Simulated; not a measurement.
Runs of the program on CuAu. It takes space group R-3m (No. 166, trigonal). Conventional cell: a = 2.886 Å, b = 2.886 Å, c = 12.769 Å, α = 90.00°, β = 90.00°, γ = 120.00°. Au (site symmetry -3m) has 6 Cu at 2.70 Å and 6 Au at 2.89 Å as nearest neighbours. Cu (site symmetry -3m) is surrounded by 6 Au at 2.70 Å and 6 Cu at 2.89 Å. The cell comes from a database or a generator and needn't be the stable form of this composition.

```tsv
task	level	cutoff (eV)	pressure (GPa)	V0 of scaled cells (Å³/atom)	B0 (GPa)
band structure	PBEsol	273	(a)	-	-
equation of state	r2SCAN	-	-	(b)	153
band structure	LDA	273	-12.8	-	-
equation of state	PBEsol	-	-	14.50	167
```

Alike in all rows: potentials or basis all-electron LAPW, scalar-relativistic; no spin polarisation; cell as given; k mesh 11 × 11 × 11; smearing fermi-dirac 0.05 eV; basis error allowed 0.001 eV/atom.

Problem. Fill in the values left out.

Solution. (a) -8.1; (b) 14.84.

Caveats: the cell was scaled at fixed shape and fractional positions, which overstates the stiffness of a crystal with free parameters, most of all of layers and chains (some runs).

Runs at the PBE level aren't shown here.

Wall times with 2 atoms in the input: PBEsol band structure, 71 s; LDA band structure, 90 s; PBEsol equation of state, 7.3 min; r2SCAN equation of state, 8.3 min. They ran on one thread of Intel Xeon at 2.7 GHz. This isn't a like-for-like benchmark. The hosts were shared with other jobs. The program was a development build.
